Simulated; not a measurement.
# GaAs: zone-centre modes

Computed with DFT r2SCAN, scalar-relativistic, plane waves, PAW. Settings: plane waves to 500 eV, k-mesh 8×8×8 (Γ-centred), Gaussian smearing 0.05 eV. No spin polarisation.

Zero of the scan (relaxed at this level):

```
CELL_PARAMETERS angstrom
0.00000 2.83320 2.83320
2.83320 0.00000 2.83320
2.83320 2.83320 0.00000
ATOMIC_POSITIONS crystal
Ga 0.00000 0.00000 0.00000
As 0.75000 0.75000 0.75000
```

Harmonic modes by finite displacements of 0.02 Å, without the LO–TO term.

**Question.** At this geometry, is the structure stable against these modes?

**Answer.** Yes: no mode is imaginary beyond 10 cm⁻¹, and only the three translations lie near zero.

**Question.** List the wavenumbers in cm⁻¹.

**Answer.** 0, 0, 0, 265, 265, 265.

Cost: 1 run of about 0.68 core-minutes, on Arm Neoverse V1 (shared hosts).